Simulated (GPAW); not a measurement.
Wanted: an ASE script for a GPAW 26.7.0 run.

```yaml
Task: single point
Functional: PBE
Potentials_or_basis: GPAW PAW data sets (gpaw-data 1.2.1)
Cutoff: 600 eV
Basis: pw
k_mesh: 7 × 7 × 2
Occupations: fermi-dirac, width 0.05 eV
Spin: no spin polarisation
Maxiter: 150
```

The structure of TaSe2 lies in TaSe2.xyz:

```xyz
6
Lattice="3.4300000000 0.0000000000 0.0000000000 -1.7150000000 2.9704671350 0.0000000000 0.0000000000 0.0000000000 13.2184000000" Properties=species:S:1:pos:R:3 pbc="T T T"
Ta     0.0000000000      0.0000000000      9.9138000000
Ta     0.0000000000      0.0000000000      3.3046000000
Se     1.7150000002      0.9901557116     11.6586288000
Se    -0.0000000002      1.9803114234      5.0494288000
Se     1.7150000002      0.9901557116      8.1689712000
Se    -0.0000000002      1.9803114234      1.5597712000
```

The cell isn't the ideal one: strain = 0.04.

These files were run (other wordings do the same):

run.py

```python
from ase.dft.bandgap import bandgap
from ase.io import read, write
from ase.units import Bohr, GPa
from gpaw import GPAW, PW
from gpaw.elf import elf_from_dft_calculation

atoms = read('TaSe2.xyz')

calc = GPAW(mode=PW(600),
            xc='PBE',
            kpts={'size': (7, 7, 2), 'gamma': True},
            occupations={'name': 'fermi-dirac', 'width': 0.05},
            nbands=45,
            convergence={'density': 1e-05, 'energy': 1e-05},
            maxiter=150,
            txt='gpaw.txt')
atoms.calc = calc
energy = atoms.get_potential_energy()
forces = atoms.get_forces()
stress = atoms.get_stress()
calc.write('gs.gpw')
write('result.traj', atoms)
print(f'Energy: {energy:.6f} eV')
print('Forces (eV/A):')
print(forces.round(4))
print('Stress (GPa):', (stress / GPa).round(3))
print('Fermi level:', round(calc.get_fermi_level(), 4), 'eV')
print(f'Gap: {bandgap(calc)[0]:.4f} eV, direct: {bandgap(calc, direct=True)[0]:.4f} eV')

# fields on the real-space grid
write('density.cube', atoms, data=calc.get_pseudo_density() * Bohr**3)
write('potential.cube', atoms, data=calc.get_electrostatic_potential())
write('elf.cube', atoms, data=elf_from_dft_calculation(calc).data)
```

Potentials or basis: GPAW PAW data sets (gpaw-data 1.2.1), pw.

The run is started by

```bash
$ OMP_NUM_THREADS=1 python run.py
```

It gave:

```yaml
Pressure: -1.5 GPa
Largest_force: 0.800 eV/Å
Band_gap_on_the_k_mesh: none (metal or under the smearing width)
```

Caveat: the density grid can change from cell to cell, which puts small steps into energies and stress; this functional lacks dispersion, which binds the layers, so the pressure and a relaxed spacing across them are unreliable.

Wall time 53 s on 1 thread of Arm Neoverse V2 (shared host), peak memory 0.25 GiB.
